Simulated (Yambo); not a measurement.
# CdS (Hawleyite) (F-43m) in Yambo: notebook, part 2 of 2

Yambo 5.3.0. The steps go on from the part before.

### Step 5. Optical spectrum, PBE

Input file optics5.in:

```
optics
chi
Chimod= "IP"
% BndsRnXd
 1 | 28 |
%
% LongDrXd
 1 | 0 | 0 |
%
% QpntsRXd
 1 | 1 |
%
% EnRngeXd
 0 | 15 | eV
%
% DmRngeXd
 0.2 | 0.2 | eV
%
ETStpsXd= 200
Gauge= "velocity"
```

Input file scf.in:

```
&CONTROL
  calculation = 'scf'
  prefix = 'pwscf'
  outdir = './tmp'
  pseudo_dir = './pseudo'
/
&SYSTEM
  ibrav = 0
  A = 4.12455385
  nat = 2
  ntyp = 2
  ecutwfc = 102
  nbnd = 20
  occupations = 'smearing'
  smearing = 'fd'
  degauss = 0.00367493
  force_symmorphic = .true.
/
&ELECTRONS
  conv_thr = 4d-10
  electron_maxstep = 120
  mixing_beta = 0.5
/
ATOMIC_SPECIES
Cd   112.4140 Cd.upf
S     32.0600 S.upf
CELL_PARAMETERS alat
   0.0000000000    0.7071067820    0.7071067820
   0.7071067820    0.0000000000    0.7071067820
   0.7071067820    0.7071067820    0.0000000000
ATOMIC_POSITIONS alat
Cd     0.0000000000    0.0000000000    0.0000000000
S      1.0606601730    1.0606601730    1.0606601730
K_POINTS automatic
14 14 14 0 0 0
```

Input file nscf.in:

```
&CONTROL
  calculation = 'nscf'
  prefix = 'pwscf'
  outdir = './tmp'
  pseudo_dir = './pseudo'
/
&SYSTEM
  ibrav = 0
  A = 4.12455385
  nat = 2
  ntyp = 2
  ecutwfc = 102
  nbnd = 38
  occupations = 'fixed'
  force_symmorphic = .true.
/
&ELECTRONS
  conv_thr = 1d-08
  diago_full_acc = .true.
  diago_thr_init = 1d-06
/
ATOMIC_SPECIES
Cd   112.4140 Cd.upf
S     32.0600 S.upf
CELL_PARAMETERS alat
   0.0000000000    0.7071067820    0.7071067820
   0.7071067820    0.0000000000    0.7071067820
   0.7071067820    0.7071067820    0.0000000000
ATOMIC_POSITIONS alat
Cd     0.0000000000    0.0000000000    0.0000000000
S      1.0606601730    1.0606601730    1.0606601730
K_POINTS automatic
14 14 14 0 0 0
```

Potentials or basis: PseudoDojo 0.4.1 SR PBE standard.

Started as:

```sh
OMP_NUM_THREADS=1 pw.x -in scf.in > scf.out
OMP_NUM_THREADS=1 pw.x -in nscf.in > nscf.out
cd tmp/pwscf.save; p2y; mv SAVE ../..; cd ../..
OMP_NUM_THREADS=1 yambo
OMP_NUM_THREADS=1 yambo -F optics5.in -J optics5 -C optics5_out
```

Yambo's report:

```text
[... sections 02.01 to 02.04 as in the set-up run ...]

  [02.05] Energies & Occupations
  ==============================

  [X] === General ===
  [X] Electronic Temperature                        :  0.000000  0.000000 [eV K]
  [X] Bosonic    Temperature                        :  0.000000  0.000000 [eV K]
  [X] Finite Temperature mode                       : no
  [X] El. density                                   :  0.52403E+24 [cm-3]
  [X] Fermi Level                                   :  6.979329 [eV]

  [X] === Gaps and Widths ===
  [X] Conduction Band Min                           :  1.145958 [eV]
  [X] Valence Band Max                              :  0.000000 [eV]
  [X] Filled Bands                                  :  13
  [X] Empty Bands                                   :   14   38
  [X] Direct Gap                                    :  1.145958 [eV]
  [X] Direct Gap localized at k                     :  1
  [X] Indirect Gap                                  :  1.145958 [eV]
  [X] Indirect Gap between kpts                     :  1  1
  [X] Last valence band width                       :  2.168009 [eV]
  [X] 1st conduction band width                     :  4.148671 [eV]

 [03] Transferred momenta grid and indexing
 ==========================================

 IBZ Q-points                                      :  104
 BZ  Q-points                                      :  2744

 K/Q-points units:
 rlu = crystal or reduced units; cc = cartesian coordinates; iku = interal k-units

 Q [  1]        [rlu]:  0.000000  0.000000  0.000000
 Q [  2]        [rlu]: -0.25257E-17 -0.25257E-17  0.71429E-01
 Q [  3]        [rlu]: -0.33467E-17 -0.33467E-17  0.14286
 Q [  4]        [rlu]: -0.16341E-16 -0.16341E-16  0.21429
 Q [  5]        [rlu]: -0.13512E-16 -0.13512E-16  0.28571
 Q [  6]        [rlu]:  0.10013E-16  0.37769E-16  0.35714
[... 42 lines left out ...]
 Q [ 49]        [rlu]: -0.38100E-17  0.35714      0.35714
 Q [ 50]        [rlu]: -0.82098E-18  0.35714      0.42857

 Remaining 54 points informations can be written running with -fatlog

 [WARNING] [Xd] User bands 1-28 break level degeneracy

 [04] Dipoles
 ============

  [04.01] Setup: observables and procedures
  =========================================

  [WF-Oscillators/G space/Transverse up loader] Normalization (few states)  min/max  :  0.33028E-17   1.0000

  [WR./optics5//ndb.dipoles]------------------------------------------------------
   Brillouin Zone Q/K grids (IBZ/BZ)                :   104  2744   104  2744
   RL vectors                                       :   7239 [WF]
   Fragmentation                                    : yes
   Electronic Temperature                           :  0.000000 [K]
   Bosonic    Temperature                           :  0.000000 [K]
   DIP band range                                   :   1  28
   DIP band range limits                            :  13  14
   DIP e/h energy range                             : -1.000000 -1.000000 [eV]
   RL vectors in the sum                            :   7239
   [r,Vnl] included                                 : yes
   Bands ordered                                    : yes
   Direct v evaluation                              : no
   Approach used                                    : G-space v
   Dipoles computed                                 : R V P [G-space]
   Wavefunctions                                    : Perdew, Burke & Ernzerhof(X)+Perdew, Burke & Ernzerhof(C)

  [WARNING] [r,Vnl^pseudo] included in position and velocity dipoles.

  [WARNING] In case H contains other non local terms, these are neglected

 [05] Optics
 ===========

 [X-CG] R(p) Tot o/o(of R):    15438   535080      100
```

o-optics5.eps_q1_ip:

```text
# Absorption @ Q(1):   1.00000000      0.00000000      0.00000000    [q->0 direction]
#
# [ X ] Hartree size                              :  1
# [GEN] GF Energies                               : Perdew, Burke & Ernzerhof(X)+Perdew, Burke & Ernzerhof(C)
# [GEN] Green`s Function                          : T-ordered
#
# [GEN] Gauge                                     : Velocity
# [GEN] [r,Vnl] included                          : yes
#
#    E[1] [eV]          Im(eps)            Re(eps)
#
        0.272114E-8        0.247351           6.345778
        0.075377           0.248012           6.348032
        0.150754           0.250022           6.354827
        0.226131           0.253472           6.366270
        0.301508           0.258524           6.382546
        0.376884           0.265435           6.403922
[... 192 lines left out ...]
        14.92462           0.823386          -0.164498
        15.00000           0.789645          -0.149427
#
```

What came out:

| Property | Result |
| --- | --- |
| Band gap on the k mesh, mean-field level | 1.15 eV, direct |
| Absorption peak | 5.80 eV |
| Electronic dielectric constant along the field | 6.35 |

Dielectric function (along the field direction of the input):
```csv
energy (eV),real part,imaginary part
0.30,6.38,0.26
1.06,6.84,0.63
1.81,6.73,1.43
2.56,6.70,1.88
3.39,7.38,3.12
4.15,5.55,4.83
4.90,5.87,4.46
5.65,5.61,7.78
6.48,2.05,6.91
7.24,0.59,6.84
7.99,-2.03,6.25
8.74,-2.17,3.37
9.57,-1.26,2.15
10.33,-0.67,1.78
11.08,-0.44,1.71
11.83,-0.63,1.45
12.66,-0.43,1.16
13.42,-0.17,0.92
14.17,0.00,1.09
15.00,-0.15,0.79
```

Caveat: independent-particle spectra lack excitons.

### Step 6. Optical spectrum, PBEsol

Input file optics0.in:

```
optics
chi
Chimod= "IP"
% BndsRnXd
 1 | 38 |
%
% LongDrXd
 1 | 0 | 0 |
%
% QpntsRXd
 1 | 1 |
%
% EnRngeXd
 0 | 20 | eV
%
% DmRngeXd
 0.1 | 0.1 | eV
%
ETStpsXd= 200
```

Input file scf.in:

```
&CONTROL
  calculation = 'scf'
  prefix = 'pwscf'
  outdir = './tmp'
  pseudo_dir = './pseudo'
/
&SYSTEM
  ibrav = 0
  nat = 2
  ntyp = 2
  ecutwfc = 102
  nbnd = 20
  occupations = 'smearing'
  smearing = 'fd'
  degauss = 0.00367493
  force_symmorphic = .true.
/
&ELECTRONS
  conv_thr = 4d-10
  electron_maxstep = 120
  mixing_beta = 0.5
/
ATOMIC_SPECIES
Cd   112.4140 Cd.upf
S     32.0600 S.upf
CELL_PARAMETERS angstrom
   0.0000000000    2.9165000000    2.9165000000
   2.9165000000    0.0000000000    2.9165000000
   2.9165000000    2.9165000000    0.0000000000
ATOMIC_POSITIONS crystal
Cd     0.0000000000    0.0000000000    0.0000000000
S      0.7500000000    0.7500000000    0.7500000000
K_POINTS automatic
10 10 10 0 0 0
```

Input file nscf.in:

```
&CONTROL
  calculation = 'nscf'
  prefix = 'pwscf'
  outdir = './tmp'
  pseudo_dir = './pseudo'
/
&SYSTEM
  ibrav = 0
  nat = 2
  ntyp = 2
  ecutwfc = 102
  nbnd = 43
  occupations = 'fixed'
  force_symmorphic = .true.
/
&ELECTRONS
  conv_thr = 1d-08
  diago_full_acc = .true.
  diago_thr_init = 1d-06
/
ATOMIC_SPECIES
Cd   112.4140 Cd.upf
S     32.0600 S.upf
CELL_PARAMETERS angstrom
   0.0000000000    2.9165000000    2.9165000000
   2.9165000000    0.0000000000    2.9165000000
   2.9165000000    2.9165000000    0.0000000000
ATOMIC_POSITIONS crystal
Cd     0.0000000000    0.0000000000    0.0000000000
S      0.7500000000    0.7500000000    0.7500000000
K_POINTS automatic
10 10 10 0 0 0
```

Potentials or basis: PseudoDojo 0.4.1 SR PBEsol standard.

Started as:

```sh
OMP_NUM_THREADS=1 pw.x -in scf.in > scf.out
OMP_NUM_THREADS=1 pw.x -in nscf.in > nscf.out
cd tmp/pwscf.save; p2y; mv SAVE ../..; cd ../..
OMP_NUM_THREADS=1 yambo
OMP_NUM_THREADS=1 yambo -F optics0.in -J optics0 -C optics0_out
```

Yambo's report:

```text
[... sections 02.01 to 02.04 as in the set-up run ...]

  [02.05] Energies & Occupations
  ==============================

  [X] === General ===
  [X] Electronic Temperature                        :  0.000000  0.000000 [eV K]
  [X] Bosonic    Temperature                        :  0.000000  0.000000 [eV K]
  [X] Finite Temperature mode                       : no
  [X] El. density                                   :  0.52403E+24 [cm-3]
  [X] Fermi Level                                   :  6.873920 [eV]

  [X] === Gaps and Widths ===
  [X] Conduction Band Min                           :  1.004087 [eV]
  [X] Valence Band Max                              :  0.000000 [eV]
  [X] Filled Bands                                  :  13
  [X] Empty Bands                                   :   14   43
  [X] Direct Gap                                    :  1.004087 [eV]
  [X] Direct Gap localized at k                     :  1
  [X] Indirect Gap                                  :  1.004087 [eV]
  [X] Indirect Gap between kpts                     :  1  1
  [X] Last valence band width                       :  2.195372 [eV]
  [X] 1st conduction band width                     :  4.127924 [eV]

 [03] Transferred momenta grid and indexing
 ==========================================

 IBZ Q-points                                      :   47
 BZ  Q-points                                      :  1000

 K/Q-points units:
 rlu = crystal or reduced units; cc = cartesian coordinates; iku = interal k-units

 Q [ 1]         [rlu]:  0.000000  0.000000  0.000000
 Q [ 2]         [rlu]: -0.70319E-17 -0.93025E-19  0.10000
 Q [ 3]         [rlu]: -0.33056E-16 -0.53001E-17  0.20000
 Q [ 4]         [rlu]: -0.62455E-17 -0.62455E-17  0.30000
 Q [ 5]         [rlu]: -0.24718E-16  0.30373E-17  0.40000
 Q [ 6]         [rlu]:  0.81362E-17  0.81362E-17 -0.50000
 Q [ 7]         [rlu]: -0.85721E-17  0.10000      0.10000
 Q [ 8]         [rlu]: -0.23467E-16  0.10000      0.20000
 Q [ 9]         [rlu]: -0.46933E-16  0.10000      0.30000
 Q [10]         [rlu]: -0.62455E-17  0.10000      0.40000
 Q [11]         [rlu]:  0.35179E-17  0.10000      0.50000
 Q [12]         [rlu]:  0.81362E-17  0.10000     -0.40000
 Q [13]         [rlu]: -0.30373E-17  0.10000     -0.30000
 Q [14]         [rlu]:  0.30592E-16  0.10000     -0.20000
 Q [15]         [rlu]: -0.19046E-16  0.10000     -0.10000
[... 30 lines left out ...]
 Q [46]         [rlu]:  0.200000  0.400000 -0.300000
 Q [47]         [rlu]:  0.200000 -0.500000 -0.300000

 [WARNING] [Xd] User bands 1-38 break level degeneracy

 [04] Dipoles
 ============

  [04.01] Setup: observables and procedures
  =========================================

  [WF-Oscillators/G space/Transverse up loader] Normalization (few states)  min/max  :  0.25019E-16   1.0000

  [WR./optics0//ndb.dipoles]------------------------------------------------------
   Brillouin Zone Q/K grids (IBZ/BZ)                :    47  1000    47  1000
   RL vectors                                       :   7239 [WF]
   Fragmentation                                    : yes
   Electronic Temperature                           :  0.000000 [K]
   Bosonic    Temperature                           :  0.000000 [K]
   DIP band range                                   :    1   38
   DIP band range limits                            :  13  14
   DIP e/h energy range                             : -1.000000 -1.000000 [eV]
   RL vectors in the sum                            :   7239
   [r,Vnl] included                                 : yes
   Bands ordered                                    : yes
   Direct v evaluation                              : no
   Approach used                                    : G-space v
   Dipoles computed                                 : R V P [G-space]
   Wavefunctions                                    : Perdew, Burke & Ernzerhof SOL(X)+Perdew, Burke & Ernzerhof SOL(C)

  [WARNING] [r,Vnl^pseudo] included in position and velocity dipoles.

  [WARNING] In case H contains other non local terms, these are neglected

 [05] Optics
 ===========

 [X-CG] R(p) Tot o/o(of R):    11617   325000      100
```

r_setup:

```text
[02] CORE Variables Setup
 =========================

  [02.01] Unit cells
  ==================

  Cell kind             :  FCC
  Atoms in the cell     :  Cd  S
  number of Cd atoms    :  1
  number of S  atoms    :  1
[... 772 lines left out ...]

  [03.01] X indexes
  =================

   [03.01.01] Sigma indexes
   ========================

   [WR./SAVE//ndb.kindx]-----------------------------------------------------------
    Fragmentation                                    : no
    Polarization last K ( bz)                        :  1000
    Polarization last K (ibz)                        :   47
    QP states                                        :    1   47
    X grid is uniform                                : yes
    Grids (string)                                   :  X S
    Grids (int-vector)                               :  1  0  0  1
```

What came out:

* Band gap on the k mesh, mean-field level: 1.00 eV, direct
* Absorption peak: 5.93 eV
* Electronic dielectric constant along the field: 6.94

Dielectric function (along the field direction of the input):
| energy (eV) | real part | imaginary part |
| --- | --- | --- |
| 0.30 | 7.01 | 0.18 |
| 0.90 | 8.03 | 1.23 |
| 1.61 | 8.42 | 1.46 |
| 2.31 | 7.46 | 1.79 |
| 3.02 | 7.19 | 3.29 |
| 3.62 | 8.72 | 4.55 |
| 4.32 | 5.24 | 4.48 |
| 5.03 | 6.87 | 6.16 |
| 5.73 | 4.85 | 8.22 |
| 6.33 | 1.42 | 7.02 |
| 7.04 | 1.15 | 7.32 |
| 7.74 | -2.16 | 6.34 |
| 8.44 | -2.93 | 3.91 |
| 9.05 | -1.62 | 2.58 |
| 9.75 | -1.04 | 1.73 |
| 10.45 | -0.58 | 1.78 |
| 11.16 | -0.29 | 1.59 |
| 11.76 | -0.72 | 1.37 |
| 12.46 | -0.45 | 1.26 |
| 13.17 | -0.11 | 0.86 |
| 13.87 | 0.19 | 0.94 |
| 14.47 | -0.22 | 1.00 |
| 15.18 | -0.10 | 0.70 |
| 15.88 | 0.09 | 0.61 |
| 16.58 | 0.17 | 0.56 |
| 17.19 | 0.24 | 0.57 |
| 17.89 | 0.32 | 0.42 |
| 18.59 | 0.49 | 0.35 |
| 19.30 | 0.53 | 0.55 |
| 20.00 | 0.35 | 0.58 |

Caveat: independent-particle spectra lack excitons. A hybrid or GW would open this gap; PBEsol tends to underestimate it.

### Step 7. The runs side by side

```csv
level,potentials or basis,k mesh,k mesh of the self-consistent run,direction of the field or of q to 0,broadening,kernel,top of the energy range,other keys,gap on the mesh (eV)
PBE,PseudoDojo 0.4.1 SR PBE standard,14 × 14 × 14,14 × 14 × 14,x,0.1 eV,adiabatic LDA,15 eV,-,1.15
PBE,PseudoDojo 0.4.1 SR PBE standard,14 × 14 × 14,14 × 14 × 14,x + y + z,0.1 eV,none (independent particles),15 eV,-,1.15
PBE,PseudoDojo 0.4.1 SR PBE standard,14 × 14 × 14,14 × 14 × 14,x + y,0.2 eV,Hartree (RPA with local fields),15 eV,-,1.15
PBE,PseudoDojo 0.4.1 SR PBE standard,14 × 14 × 14,14 × 14 × 14,x,0.2 eV,none (independent particles),15 eV,"several, not listed",1.15
PBEsol,PseudoDojo 0.4.1 SR PBEsol standard,10 × 10 × 10,10 × 10 × 10,x,0.1 eV,none (independent particles),20 eV,-,1.00
```

Alike in all rows: task optical spectrum; no spin polarisation; cell as given; cutoff (eV) 1388; smearing fixed.

Caveats: independent-particle spectra lack excitons (some runs); these spectra lack excitons (some runs); the LDA kernel is used on GGA states, which is inconsistent by a few percent (some runs).

Absolute energies hang on the potentials; compare differences alone.
